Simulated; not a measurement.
# Ru (001): what the settings of a slab run do, part 2 of 2

How much do vacuum, thickness, mesh, cutoff and the like matter for a slab of Ru (001)? Settings are changed run by run, sound or not.

DFT r2SCAN, scalar-relativistic, plane waves, PAW. The steps go on from the part before.

## 8. Setting: functional LDA

Input file input.yaml:

```yaml
crystal:
  lattice:
    - [2.7023482493, 0.0, 0.0]
    - [-1.3511741246, 2.3403022337, 0.0]
    - [0.0, 0.0, 27.7978965643]
  atoms:
    - { symbol: Ru, position: [0.6666666667, 0.3333333333, 0.2698045869] }
    - { symbol: Ru, position: [0.3333333333, 0.6666666667, 0.3465363913] }
    - { symbol: Ru, position: [0.6666666667, 0.3333333333, 0.4232681956] }
    - { symbol: Ru, position: [0.3333333333, 0.6666666667, 0.5] }
    - { symbol: Ru, position: [0.6666666667, 0.3333333333, 0.5767318044] }
    - { symbol: Ru, position: [0.3333333333, 0.6666666667, 0.6534636087] }
    - { symbol: Ru, position: [0.6666666667, 0.3333333333, 0.7301954131] }
basis:
  ecutwfc: 420
kpoints:
  mp_grid: { grid: [15, 15, 1] }
hamiltonian:
  xc: lda
scf:
  occupations: { method: gaussian, width: 0.1 }
output:
  forces: true
  stress: true
  eigenvalues: true
  write_density: true
  write_potential: true
  elf: true
  volumetric_format: npy
efield:
  axis: 3
  dipole_correction: true
  ramp_width: 0.04
```

Command:

```bash
$ dft run input.yaml --threads 2 --pin off --max-ram 5120MiB --backend cpu --events-out ev --progress --plain --runs-dir out
```

The program printed (excerpt; [...] marks lines left out):

```text
Warning: RAYON_NUM_THREADS=2 ignored (pool sized by the plan → 2); use --threads N
[...]
Pseudopotentials: kind: paw
Pseudopotential: Ru, paw, valence charge 16, recommended cutoff 420 eV (normal), Ru.paw
Functional definition: SPW92
[...]
Crystal: 7 atoms, lattice volume = 175.803 Å³
Basis set: ecut = 420 eV, 3459 PW (Γ)
Bands: 68, of which v1, the nominal top of the filled ones, is band 56 counted from 1 (55 counted from 0)
Symmetry: 6 space group operations
k-points: 27 of 225 (time reversal used)
[...]
SCF iter   1: F=—  HF=-40305.412124 eV  |F-HF|=—  |Δ(HF+E_count)|=         —  Δρ=1.49e-2  dr2=5.79e0  ethr=1.77e-3  p=0.000 e·Å  D=2.86e-13 V/Å  ΔV_dip=-0.00 eV  dr2_dipole=2.92e-6  V_vac-E_F(+/−)=4.89/4.89 eV  ⟨swp⟩=7.8  Hψ=7728  notcnv=0  defer=5
[...]
SCF iter   9: F=-40305.330783 eV  HF=-40305.330783 eV  |F-HF|=1.33e-8  |Δ(HF+E_count)|=   4.10e-8  Δρ=3.66e-6  dr2=4.22e-8  ethr=8.93e-11  p=-0.000 e·Å  D=-1.69e-7 V/Å  ΔV_dip=0.00 eV  dr2_dipole=1.19e-11  V_vac-E_F(+/−)=5.44/5.44 eV  ⟨swp⟩=18.6  Hψ=16050  notcnv=0
[...]
WARN: The output density's exchange-correlation potential varies sharply where the density is thin. Do not read a vacuum level from v_tot or v_xc, or from such a field of the output density. On a cell that repeats whose density bears no net charge and no dipole along the vacuum's axis use [...]
SCF converged after 9 iterations
Free energy (F): -40305.330783 eV
[...]
E sigma→0 (E₀):  -40305.310199 eV
Entropy (-TS):   -0.041167 eV (-5.881 meV/atom)
Fermi energy:    10.095938 eV
Dipole field:    D = -0.000005 V/Å  (p = -0.000005 e·Å, saw-weighted, corrected)
Work function:   Φ+ = 5.4420 eV   Φ− = 5.4419 eV
Levels:          The Fermi level and band energies are counted from a zero that moves with the ramp; work functions are not
[...]
--- Forces (eV/Å), atoms counted from 1 ---
  atom   1  Ru     0.00000000     0.00000000     1.22424826
  atom   2  Ru     0.00000000    -0.00000000    -0.70110063
  atom   3  Ru    -0.00000000     0.00000000    -0.22862899
  atom   4  Ru     0.00000000     0.00000000    -0.00000711
  atom   5  Ru     0.00000000     0.00000000     0.22864202
  atom   6  Ru     0.00000000    -0.00000000     0.70109293
  atom   7  Ru     0.00000000    -0.00000000    -1.22424242
[...]
--- Stress (GPa, compression-positive) ---
       -9.214569       0.000000       0.000000
        0.000000      -9.214569      -0.000000
        0.000000      -0.000000      -7.942245
  P = ⅓ Tr σ = -8.7905 GPa (-87.905 kbar)
--- Band table (eV; the first three rows and the last of 27) ---
[...]
```

Run time: 10 s. Hardware: 2 threads of Intel Xeon 6975P-C (Granite Rapids), shared host; peak memory 0.57 GiB.

Read from this run: work function 5.44 eV.

## 9. Changed: dipole ramp at c = 0.77

Changes to input.yaml since step 8:

```diff
@@ -14,3 +14,3 @@
 basis:
-  ecutwfc: 420
+  ecutwfc: 500
 kpoints:
@@ -18,5 +18,6 @@
 hamiltonian:
-  xc: lda
+  xc: r2scan
 scf:
   occupations: { method: gaussian, width: 0.1 }
+  max_iter: 95
 output:
@@ -25,6 +26,2 @@
   eigenvalues: true
-  write_density: true
-  write_potential: true
-  elf: true
-  volumetric_format: npy
 efield:
@@ -33 +30,2 @@
   ramp_width: 0.04
+  ramp_position: 0.77
```

Command:

```bash
$ dft run input.yaml --threads 2 --pin off --max-ram 5120MiB --backend cpu --events-out ev --progress --plain --runs-dir out
```

The program printed (excerpt; [...] marks lines left out):

```text
Warning: RAYON_NUM_THREADS=2 ignored (pool sized by the plan → 2); use --threads N
[...]
[... 3 set-up lines as earlier in the session ...]
[...]
Crystal: 7 atoms, lattice volume = 175.803 Å³
Basis set: ecut = 500 eV, 4397 PW (Γ), exchange–correlation on 80×80×864 points (64 copies of the dense FFT grid, shifted against one another)
Bands: 68, of which v1, the nominal top of the filled ones, is band 56 counted from 1 (55 counted from 0)
[... 1 set-up line as earlier in the session ...]
k-points: 27 of 225 (time reversal used)
[...]
SCF iter   1: F=—  HF=-41635.071538 eV  |F-HF|=—  |Δ(HF+E_count)|=         —  Δρ=4.92e-1  dr2=2.86e4  dr2_τ=4.80e1  ethr=1.77e-3  p=3.065 e·Å  D=3.16e0 V/Å  ΔV_dip=-87.71 eV  dr2_dipole=2.16e4  V_vac-E_F(+/−)=-39.16/61.78 eV  ⟨swp⟩=35.9  Hψ=27801  notcnv=0  defer=32
[...]
WARN: efield: at this solve's end the planar-averaged density reaches 2.08e0 e/Å³ inside the ramp window [0.7340, 0.8460] (bound 1e-5 e/Å³); the window's nearer edge stands 0.11 Å from this solve's nearest atom along the axis. Its work functions, free energy, forces, stress, dipole, [...]
Fermi energy:    7.063824 eV
Dipole field:    D = 0.790347 V/Å  (p = 0.767859 e·Å, saw-weighted, corrected)
Work function:   Φ+ = -15.8686 eV (in doubt: plateau slope 3.8e1 eV/Å)   Φ− = 19.8591 eV (in doubt: plateau slope 1.4e0 eV/Å)
Levels:          The Fermi level and band energies are counted from a zero that moves with the ramp; work functions are not
Vacuum region:   at the solve's end the planar-averaged density reaches 2.08e0 e/Å³ inside the ramp window [0.7340, 0.8460] (bound 1e-5 e/Å³)
[...]
--- Forces (eV/Å), atoms counted from 1 ---
  atom   1  Ru     0.00000000    -0.00000000     0.91155582
  atom   2  Ru     0.00000000    -0.00000000    -0.85488576
  atom   3  Ru    -0.00000000     0.00000000    -0.22372949
  atom   4  Ru     0.00000000     0.00000000     0.06076833
  atom   5  Ru     0.00000000     0.00000000     0.15204765
  atom   6  Ru     0.00000000     0.00000000     0.74448897
  atom   7  Ru     0.00000000    -0.00000000    -5.30902773
[...]
--- Stress (GPa, compression-positive) ---
       -2.644029      -0.000000       0.000000
       -0.000000      -2.644029       0.000000
        0.000000       0.000000       1.663012
  P = ⅓ Tr σ = -1.2083 GPa (-12.083 kbar)
--- Band table (eV; the first three rows and the last of 27) ---
[...]
```

Run time: 92 s. Hardware: 2 threads of Intel Xeon 6975P-C (Granite Rapids), shared host; peak memory 0.88 GiB.

This gives work function -15.87 eV (top face), 19.86 eV (bottom face); dipole along +c 0.768 e·Å per cell. The log marks the vacuum level as in doubt, so these levels are not sound.

## 10. Try: total charge 1

Changes to input.yaml since step 9:

```diff
@@ -13,2 +13,3 @@
     - { symbol: Ru, position: [0.6666666667, 0.3333333333, 0.7301954131] }
+total_charge: 1
 basis:
@@ -21,3 +22,3 @@
   occupations: { method: gaussian, width: 0.1 }
-  max_iter: 95
+  max_iter: 73
 output:
@@ -30,2 +31 @@
   ramp_width: 0.04
-  ramp_position: 0.77
```

Command:

```bash
$ dft run input.yaml --threads 2 --pin off --max-ram 5120MiB --backend cpu --events-out ev --progress --plain --runs-dir out
```

The program printed:

```text
Error: efield: with total_charge ≠ 0 without external_charges — the saw-weighted dipole of a charged cell depends on the ramp position (the isolated-slab reference a dipole correction restores does not exist for a charged slab), so the field energy is ill-defined under the jellium convention; neutralise the cell or drop the efield: block, which crystal.periodic lets a charged slab do
```

It took 0.02 s on 2 threads of Intel Xeon 6975P-C (Granite Rapids), shared host; peak memory 0.039 GiB.

The program refused the input.

## 11. Try: occupations methfessel-paxton 0.2 eV

Changes to input.yaml since step 10:

```diff
@@ -13,3 +13,2 @@
     - { symbol: Ru, position: [0.6666666667, 0.3333333333, 0.7301954131] }
-total_charge: 1
 basis:
@@ -21,4 +20,3 @@
 scf:
-  occupations: { method: gaussian, width: 0.1 }
-  max_iter: 73
+  occupations: { method: methfessel_paxton, width: 0.2 }
 output:
```

Command:

```bash
$ dft run input.yaml --threads 2 --pin off --max-ram 5120MiB --backend cpu --events-out ev --progress --plain --runs-dir out
```

The program printed (excerpt; [...] marks lines left out):

```text
Warning: RAYON_NUM_THREADS=2 ignored (pool sized by the plan → 2); use --threads N
[...]
[... 3 set-up lines as earlier in the session ...]
[...]
Crystal: 7 atoms, lattice volume = 175.803 Å³
Basis set: ecut = 500 eV, 4397 PW (Γ), exchange–correlation on 80×80×864 points (64 copies of the dense FFT grid, shifted against one another)
Bands: 68, of which v1, the nominal top of the filled ones, is band 56 counted from 1 (55 counted from 0)
[... 1 set-up line as earlier in the session ...]
k-points: 27 of 225 (time reversal used)
[...]
SCF iter   1: F=—  HF=-41232.609773 eV  |F-HF|=—  |Δ(HF+E_count)|=         —  Δρ=1.58e-2  dr2=5.48e0  dr2_τ=8.00e-2  ethr=1.77e-3  p=0.000 e·Å  D=2.29e-13 V/Å  ΔV_dip=-0.00 eV  dr2_dipole=2.11e-6  V_vac-E_F(+/−)=4.73/4.73 eV  ⟨swp⟩=7.6  Hψ=7612  notcnv=0
[...]
E sigma→0 (E₀):  -41232.626927 eV
Entropy (-TS):   -0.008071 eV (-1.153 meV/atom)
Fermi energy:    10.351845 eV
Dipole field:    D = 0.000001 V/Å  (p = 0.000001 e·Å, saw-weighted, corrected)
Work function:   Φ+ = 5.0946 eV   Φ− = 5.0946 eV
Levels:          The Fermi level and band energies are counted from a zero that moves with the ramp; work functions are not
[...]
--- Forces (eV/Å), atoms counted from 1 ---
  atom   1  Ru     0.00000000     0.00000000     0.86817502
  atom   2  Ru     0.00000000     0.00000000    -0.74169050
  atom   3  Ru     0.00000000     0.00000000    -0.24735188
  atom   4  Ru     0.00000000    -0.00000000     0.00000118
  atom   5  Ru    -0.00000000     0.00000000     0.24735004
  atom   6  Ru     0.00000000    -0.00000000     0.74169154
  atom   7  Ru    -0.00000000    -0.00000000    -0.86817479
[...]
--- Stress (GPa, compression-positive) ---
       -3.661544       0.000000       0.000000
        0.000000      -3.661544      -0.000000
       -0.000000       0.000000      -3.397075
  P = ⅓ Tr σ = -3.5734 GPa (-35.734 kbar)
--- Band table (eV; the first three rows and the last of 27) ---
[...]
```

It took 14 s on 2 threads of Intel Xeon 6975P-C (Granite Rapids), shared host; peak memory 0.88 GiB.

From the log: work function 5.09 eV.

## 12. Try: cutoff 300 eV

Changes to input.yaml since step 11:

```diff
@@ -14,3 +14,3 @@
 basis:
-  ecutwfc: 500
+  ecutwfc: 300
 kpoints:
@@ -20,3 +20,3 @@
 scf:
-  occupations: { method: methfessel_paxton, width: 0.2 }
+  occupations: { method: gaussian, width: 0.1 }
 output:
```

Command:

```bash
$ dft run input.yaml --threads 2 --pin off --max-ram 5120MiB --backend cpu --events-out ev --progress --plain --runs-dir out
```

The program printed (excerpt; [...] marks lines left out):

```text
[...]
SCF converged after 10 iterations
Free energy (F): -41231.541011 eV
[...]
E sigma→0 (E₀):  -41231.521197 eV
Entropy (-TS):   -0.039627 eV (-5.661 meV/atom)
Fermi energy:    10.345341 eV
Dipole field:    D = -0.000001 V/Å  (p = -0.000001 e·Å, saw-weighted, corrected)
Work function:   Φ+ = 5.0918 eV   Φ− = 5.0918 eV
Levels:          The Fermi level and band energies are counted from a zero that moves with the ramp; work functions are not
[...]
--- Forces (eV/Å), atoms counted from 1 ---
  atom   1  Ru     0.00000000     0.00000000     0.90821421
  atom   2  Ru     0.00000000    -0.00000000    -0.76181667
  atom   3  Ru     0.00000000     0.00000000    -0.23685068
  atom   4  Ru     0.00000000     0.00000000    -0.00000062
  atom   5  Ru    -0.00000000     0.00000000     0.23685169
  atom   6  Ru     0.00000000    -0.00000000     0.76181615
  atom   7  Ru     0.00000000     0.00000000    -0.90821394
[...]
--- Stress (GPa, compression-positive) ---
       -4.362378      -0.000000      -0.000000
       -0.000000      -4.362378       0.000000
       -0.000000       0.000000      -3.709130
  P = ⅓ Tr σ = -4.1446 GPa (-41.446 kbar)
--- Band table (eV; the first three rows and the last of 27) ---
[...]
```

It took 9.1 s on 2 threads of Intel Xeon 6975P-C (Granite Rapids), shared host; peak memory 0.56 GiB.

This gives work function 5.09 eV.

## 13. All changes side by side

What follows sums up all 2 parts.

| change | outcome | SCF cycles | time | ΔE (meV/atom) | Δγ (J/m²) | Δφ, top face (eV) | largest force (eV/Å) |
| --- | --- | --- | --- | --- | --- | --- | --- |
| base run | converged | 9 | 18 s | 0 | 0 | 0 | 0.862 |
| field of -0.3 V/Å along c | converged | 12 | 20 s | -3.7 |  |  | 0.870 |
| mixing β = 0.02 | converged | 11 | 14 s | 0.0 | 0.000 | 0.00 | 0.862 |
| the slab 1 repeat of the bulk cell thicker | converged | 10 | 30 s | -71.5 | +0.029 | -0.01 | 0.833 |
| total charge -1 | refused | 0 | 0.02 s |  |  |  |  |
| functional LDA | converged | 9 | 10 s |  |  | +0.35 | 1.224 |
| dipole ramp at c = 0.77 | converged with warnings | 26 | 92 s | +150.5 | +1.334 | -20.96 | 5.309 |
| total charge 1 | refused | 0 | 0.02 s |  |  |  |  |
| occupations methfessel-paxton 0.2 eV | converged | 9 | 14 s | -0.4 | -0.004 | 0.00 | 0.868 |
| cutoff 300 eV | converged with warnings | 10 | 9.1 s | +157.5 |  | 0.00 | 0.908 |

**Reading.** Changes count from the base run, and γ keeps the base's bulk energy; total energies of different functionals are not compared. No result came from: total charge -1; total charge 1. The surface energy moves most with dipole ramp at c = 0.77 (+1.334 J/m²) and least with mixing β = 0.02 (0.000 J/m²). The work function is most disturbed by dipole ramp at c = 0.77 (-20.96 eV). Runs at poor settings converge too, but their values are no properties of the surface.
